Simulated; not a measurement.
Crystal: TePd.

```
Te Pd
1.0
     4.15210    0.00000    0.00000
    -2.07605    3.59582    0.00000
     0.00000    0.00000    5.67190
Te Pd
2 2
Direct
  0.66667 0.33333 0.75000
  0.33333 0.66667 0.25000
  0.00000 0.00000 0.50000
  0.00000 0.00000 0.00000
```

Program: an electronic-structure code. Alike in all runs: potentials or basis built-in PAW; cell as given; cutoff (eV) 420. Hardware: 2 threads of AMD EPYC 9R45 96-Core Processor (Zen 5), on a shared host.

Q: Order these runs on this cell by their wall time, lowest first.
A. task band structure; level LDA; spin off; k mesh 7 × 7 × 5; smearing fermi-dirac 0.05 eV; points for each segment of the path 14
B. task band structure; level LDA; spin SOC, no magnetisation; k mesh 5 × 5 × 4; smearing fermi-dirac 0.05 eV; points for each segment of the path 14
C. task single point; level PBE; spin off; k mesh 7 × 7 × 5; smearing gaussian 0.011 eV

A: C (0.81 s), A (2.4 s), B (36 s).
